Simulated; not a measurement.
# CoPtO2: the cost of one run

Computed with an electronic-structure code (DFT PBE, scalar-relativistic, plane waves, PAW, unless a step's input says otherwise).

### Step 1. The structure to begin with

Symmetry: P1, No. 1, triclinic system. The conventional cell has a = 2.912 Å, b = 2.921 Å, c = 24.615 Å, α = 92.67°, β = 90.35°, γ = 119.74°. Co (site symmetry 1) is surrounded by 6 O at 1.98 to 2.03 Å. Around Co (site symmetry 1) lie 6 O at 1.98 to 2.04 Å. Around Pt (site symmetry 1) lie 2 O at 1.98 to 1.99 Å. Around Pt (site symmetry 1) lie 2 O at 1.99 Å. Only part of the 16 independent sites is listed.

Cell or atoms stand a little off a more symmetric structure (R-3m at a tolerance of 0.3 Å), so results at this geometry aren't those of that ideal crystal.

Structure file:

```cif
data_structure
_symmetry_space_group_name_H-M 'P1'
_symmetry_Int_Tables_number 1
_cell_length_a 2.9121
_cell_length_b 2.9209
_cell_length_c 24.6147
_cell_angle_alpha 92.665
_cell_angle_beta 90.351
_cell_angle_gamma 119.744
_cell_volume 181.49
loop_
_atom_site_label
_atom_site_type_symbol
_atom_site_symmetry_multiplicity
_atom_site_Wyckoff_symbol
_atom_site_fract_x
_atom_site_fract_y
_atom_site_fract_z
_atom_site_occupancy
Co1 Co 1 a 0.37295 0.74680 0.12480 1
Co2 Co 1 a 0.62854 0.25356 0.87513 1
Co3 Co 1 a 0.87618 0.75306 0.62497 1
Co4 Co 1 a 0.12078 0.24493 0.37509 1
Pt1 Pt 1 a 0.01223 0.01163 0.99997 1
Pt2 Pt 1 a 0.25282 0.50389 0.75006 1
Pt3 Pt 1 a 0.49933 0.99938 0.49997 1
Pt4 Pt 1 a 0.73663 0.48622 0.25001 1
O1 O 1 a 0.76809 0.54100 0.33096 1
O2 O 1 a 0.03622 0.05823 0.08067 1
O3 O 1 a 0.27733 0.55096 0.83101 1
O4 O 1 a 0.52410 0.04872 0.58079 1
O5 O 1 a 0.98106 0.95781 0.91919 1
O6 O 1 a 0.22845 0.45717 0.66916 1
O7 O 1 a 0.47392 0.94968 0.41917 1
O8 O 1 a 0.71137 0.43697 0.16905 1
```

(A quick probe on a coarse mesh, which set the mesh and smearing, is not shown.)

### Step 3. Rough relaxation on the coarse mesh

Input file input.yaml:

```yaml
crystal:
  lattice:
    - [2.9121255169, 0.0, 0.0]
    - [-1.4491452105, 2.5361182384, 0.0]
    - [-0.1509607032, -1.4046211082, 24.5740906751]
  atoms:
    - { symbol: Co, position: [0.372955, 0.746801, 0.124797] }
    - { symbol: Co, position: [0.628536, 0.253555, 0.875132] }
    - { symbol: Co, position: [0.876183, 0.753055, 0.62497] }
    - { symbol: Co, position: [0.12078, 0.244931, 0.375092] }
    - { symbol: Pt, position: [0.012225, 0.011626, 0.999969] }
    - { symbol: Pt, position: [0.25282, 0.503891, 0.75006] }
    - { symbol: Pt, position: [0.499331, 0.999383, 0.499967] }
    - { symbol: Pt, position: [0.736627, 0.48622, 0.250011] }
    - { symbol: O, position: [0.768085, 0.540998, 0.33096] }
    - { symbol: O, position: [0.03622, 0.058231, 0.080666] }
    - { symbol: O, position: [0.277334, 0.550958, 0.831008] }
    - { symbol: O, position: [0.524097, 0.048717, 0.580788] }
    - { symbol: O, position: [0.981063, 0.957807, 0.919193] }
    - { symbol: O, position: [0.228455, 0.457174, 0.669162] }
    - { symbol: O, position: [0.473925, 0.949681, 0.419172] }
    - { symbol: O, position: [0.711366, 0.43697, 0.169052] }
basis:
  ecutwfc: 420
kpoints:
  mp_grid: { grid: [6, 6, 1] }
hamiltonian:
  xc: pbe
scf:
  occupations: { method: gaussian, width: 0.1 }
  lower_state_search: "off"
output:
  forces: true
  stress: true
  eigenvalues: true
relax:
  adjacent_minimum: "off"
  f_tol: 0.04
  max_steps: 70
  cell: { stress_tol: 0.4 }
```

Launch:

```bash
$ dft run input.yaml --threads 4 --pin off --max-ram 10240MiB --backend cpu --events-out ev --progress --plain --runs-dir out
```

Q: Estimate wall time and peak memory on 4 threads of AMD EPYC 7R43 (Zen 3), shared host.

About 87 s, with a peak of 0.95 GiB.
